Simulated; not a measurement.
The system is TiAu.

```
Au Ti
1.0
     4.61507    0.00000    0.00000
     0.00000    2.95519    0.00000
     0.00000    0.00000    4.94751
Au Ti
2 2
Direct
  0.75000 0.50000 0.67589
  0.25000 0.50000 0.32411
  0.75000 0.00000 0.17981
  0.25000 0.00000 0.82019
```

The cell is a database's computed one.

* Program: an electronic-structure code
* Task: relaxation of cell and atoms
* Functional: PBE
* Potentials or basis: built-in PAW
* Cutoff: 420 eV (not typed: the program's choice for these potentials)
* k mesh: 6 × 9 × 6
* Occupations: fermi-dirac, width 0.05 eV
* Spin: no spin polarisation

At the start: volume 16.87 Å³/atom.

Where does the relaxation end?

It ends after 7 steps and the volume is 16.97 Å³/atom (+0.6 %); space group Pmma (No. 51, to 0.05 Å).

The path:
| step | energy change (eV) | largest force (eV/Å) | volume (Å³) |
| --- | --- | --- | --- |
| 1 | 0.0000 | 0.2740 | 67.48 |
| 2 | -0.0120 | 0.1795 | 68.29 |
| 3 | -0.0292 | 0.0485 | 67.95 |
| 4 | -0.0299 | 0.0167 | 67.92 |
| 5 | -0.0300 | 0.0036 | 67.80 |
| 6 | -0.0300 | 0.0007 | 67.86 |
| 7 | -0.0301 | 0.0007 | 67.86 |

Final structure:
```
Au Ti
1.0
     4.68634    0.00000    0.00000
     0.00000    2.91585    0.00000
     0.00000    0.00000    4.96634
Au Ti
2 2
Cartesian
  3.5148 1.4579 3.3931
  1.1716 1.4579 1.5733
  3.5148 0.0000 0.9421
  1.1716 0.0000 4.0243
```

Caveat: the plane-wave basis is chosen anew once the cell has moved, so the energies of steps on either side of that aren't comparable.

Run time: the PBE cell relaxation behind this (4 atoms in its input) needed 24 s of wall time on 2 threads of Arm Neoverse V2, with a peak memory of 0.46 GiB. Launch command: `dft run input.yaml --threads 2 --pin off --max-ram 5632MiB --backend cpu --events-out ev --progress --plain --runs-dir out`. The host was shared, and the program was a development build.
